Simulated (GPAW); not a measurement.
Crystal: MgAl2C2.

```xyz
5
Lattice="3.3770 0.0000 0.0000 -1.6885 2.9246 0.0000 0.0000 0.0000 5.8170" Properties=species:S:1:pos:R:3 pbc="T T T"
Al    1.6885    0.9749    3.6222
Al    0.0000    1.9497    2.1948
Mg    0.0000    0.0000    0.0000
C     1.6885    0.9749    1.5438
C     0.0000    1.9497    4.2732
```

Base run:

| Quantity | Value |
| --- | --- |
| Program | GPAW 26.7.0 |
| Functional | revPBE |
| Potentials or basis | the program's PAW data sets (release 1.2.1) made for this functional |
| Cutoff | 800 eV |
| Basis | pw |
| k mesh | 7 × 7 × 4 |
| Occupations | fermi-dirac, width 0.05 eV |
| Spin | no spin polarisation |

Its results: band gap on the k mesh 1.66 eV, indirect (least direct gap 2.57 eV); pressure 6.0 GPa; largest force 3.123 eV/Å.

Q: After a change of settings the same cell gave: band gap on the k mesh 1.66 eV, indirect (least direct gap 2.57 eV); pressure 6.7 GPa; largest force 3.133 eV/Å. Which change was it?
A. functional from revPBE to RPBE
B. functional from revPBE to PBEsol; potentials or basis from the program's PAW data sets (release 1.2.1) made for this functional to PAW data sets generated in the run's folder for this functional
C. functional from revPBE to PBE; potentials or basis from the program's PAW data sets (release 1.2.1) made for this functional to GPAW PAW data sets (gpaw-data 1.2.1)
D. functional from revPBE to LDA

A: A.

Caveats: forces of over 1 eV/Å show positions far from the minimum, so gaps and moduli don't describe the material at rest.

Timing: 6 timed runs behind this (inputs of 5 atoms) took 1.7 to 1.8 min of wall time each (median 1.8 min), on one thread of AMD EPYC 7R43 (Zen 3). For example: revPBE band structure, 1.7 min; PBEsol band structure, 1.7 min; PBE band structure, 1.8 min; RPBE band structure, 1.8 min; LDA band structure, 1.8 min. This isn't a like-for-like benchmark. The hosts were shared, so the times are rough.
